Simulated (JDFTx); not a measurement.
The system is Li2O.

```
CELL_PARAMETERS angstrom
0.00000 2.32685 2.32685
2.32685 0.00000 2.32685
2.32685 2.32685 0.00000
ATOMIC_POSITIONS crystal
O 0.00000 0.00000 0.00000
Li 0.25000 0.25000 0.25000
Li 0.75000 0.75000 0.75000
```

The cell comes from a database or a generator and needn't be the stable form of this composition.

- Program: JDFTx 1.7.0 (patched build)
- Task: relaxation of cell and atoms
- Functional: PBEsol
- Potentials or basis: PseudoDojo-SR-PBEsol-0.4.1-standard with smoothed tails
- Cutoff: 1143 eV
- Density cutoff: 9143 eV
- k mesh: 10 × 10 × 10
- Occupations: fermi-dirac, width 0.05 eV
- Spin: no spin polarisation

At the start: pressure -3.8 GPa; volume 8.40 Å³/atom.

Where does the relaxation end?

Over 5 steps the energy falls by 5.1 meV/atom and the volume is 7.99 Å³/atom (-4.9 %); space group Fm-3m (No. 225, to 0.05 Å).

The path:
```tsv
step	energy change (eV)	largest force (eV/Å)	pressure (GPa)	volume (Å³)
1	0.0000	0.0000	-3.81	25.20
2	-0.0036	0.0000	-3.36	25.03
3	-0.0152	0.0000	0.06	23.95
4	-0.0152	0.0000	0.00	23.97
5	-0.0152	0.0000	0.00	23.97
```

Final structure:
```yaml
crystal:
  lattice:
    - [0.00000, 2.28834, 2.28834]
    - [2.28834, 0.00000, 2.28834]
    - [2.28834, 2.28834, 0.00000]
  atoms:
    - { symbol: O, position: [0.00000, 0.00000, 0.00000] }
    - { symbol: Li, position: [0.25000, 0.25000, 0.25000] }
    - { symbol: Li, position: [0.75000, 0.75000, 0.75000] }
```

The PBEsol cell relaxation behind this (3 atoms in its input) needed 2.9 min of wall time on one thread of Arm Neoverse V1. Command: `jdftx -c 1 -i Li2O.in -o Li2O.out`. The host was shared, so the time is rough.
